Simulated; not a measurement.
# ZrAl: what symmetry allows forces and stress to be

```xyz
4
Lattice="1.6657 -5.5325 0.0000 1.6657 5.5325 0.0000 0.0000 0.0000 4.3333" Properties=species:S:1:pos:R:3 pbc="T T T"
Zr    1.6356    3.7219    3.2500
Zr    1.6356   -3.7219    1.0833
Al    1.6958    0.7319    3.2500
Al    1.6958   -0.7319    1.0833
```

Computed with an electronic-structure code, DFT PBEsol, scalar-relativistic, plane waves, PAW.

Cutoff 420 eV; k points 14×14×10 on the computed 4-atom cell (Γ-centred); Gaussian smearing, width 0.10 eV; no spin polarisation.

This distorted cell has space group Ama2, with 4 operations.

Without a calculation: in which directions can each atom feel a force?

A force must be left unchanged by every operation that keeps its atom in place, so it lies in the space that those operations leave fixed. Atoms that the group maps onto each other feel forces of one size.
```csv
atom,site symmetry,operations at the site,equivalent to atom,allowed force (Cartesian)
Zr1,m..,2,1,"in the plane normal to (0.00, 0.00, 1.00)"
Zr2,m..,2,1,"in the plane normal to (0.00, 0.00, 1.00)"
Al3,m..,2,3,"in the plane normal to (0.00, 0.00, 1.00)"
Al4,m..,2,3,"in the plane normal to (0.00, 0.00, 1.00)"
```

That leaves 4 independent force components of 12, tied by 1 condition that the forces sum to zero, so 3 remain. A relaxation in this cell that keeps the symmetry moves the atoms in these directions alone.

And the stress tensor?

It must be invariant under the point group, which leaves 3 independent components: yz, xz, xy vanish.

Do the computed values obey this?

Yes. Forces (eV/Å):
```
Zr1  0.219  0.092  0.000
Zr2  0.219 -0.092  0.000
Al3 -0.219  0.433  0.000
Al4 -0.219 -0.433  0.000
```

Stress (GPa, compression positive, xx yy zz yz xz xy): -3.76 -4.45 -4.40 0.00 0.00 0.00. The program imposes the same operations on density, forces and stress, so this confirms the analysis and is no independent test of the calculation.

Time and hardware: the PBEsol single point behind this (4 atoms in its input) took 21 s (wall time) on one thread (processor not recorded). The program was a development build.
